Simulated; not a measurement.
Runs of the program on WS2. It takes space group R3m (No. 160, trigonal). Conventional cell: a = 3.158 Å, b = 3.158 Å, c = 18.490 Å, α = 90.00°, β = 90.00°, γ = 120.00°. W (site symmetry 3m) has 6 S at 2.39 to 2.42 Å as nearest neighbours. S (site symmetry 3m) has 3 W at 2.42 Å as nearest neighbours. S (site symmetry 3m) is surrounded by 3 W at 2.39 Å. Measurements of this composition are mostly on another form, of space group No. 194.

```csv
task,level,cell,k mesh,cutoff (eV),smearing,basis error allowed,mesh quality,gap on the mesh (eV),pressure (GPa),largest force (eV/Å)
single point,PBE,as given,4 × 4 × 4,251,fermi-dirac 0.04 eV,0.003 eV/atom,coarse,1.36,4.2,0.60
single point,r2SCAN+D4,as given,10 × 10 × 10,289,fixed,0.001 eV/atom,not flagged,1.18,(a),(b)
single point,PBE,"atoms moved at random, drawn with an rms of 0.05 Å",10 × 10 × 10,303,fermi-dirac 0.05 eV,0.001 eV/atom,not flagged,0.98,1.6,1.68
single point,PBE,as given,10 × 10 × 10,289,fermi-dirac 0.05 eV,0.001 eV/atom,not flagged,1.07,4.6,0.61
single point,PBE,as given,4 × 4 × 4,265,fermi-dirac 0.04 eV,0.002 eV/atom,coarse,1.36,4.2,0.60
```

Alike in all rows: potentials or basis all-electron LAPW, scalar-relativistic; no spin polarisation.

Problem. Estimate the missing entries.

Solution. (a) 1.3; (b) 0.62.

Caveats: some runs use coarse meshes; spin-orbit coupling is left out, which moves the levels of the heavy elements.

A k mesh can miss the band edges, and the runs leave out spin-orbit coupling on W.

The runs don't all hold the same shells in valence.

Wall-clock times with 3 atoms in the input: PBE single point (4 runs), 5.7 s to 4.5 min each; r2SCAN+D4 single point, 66 s. They ran on 2 threads of Arm Neoverse V1 or Arm Neoverse V2. Launch command of the longest: `dft run input.yaml --threads 2 --pin off --max-ram 5120MiB --backend cpu --events-out ev --progress --plain --runs-dir out`. This isn't a like-for-like benchmark. The hosts were shared, and the program was a development build.
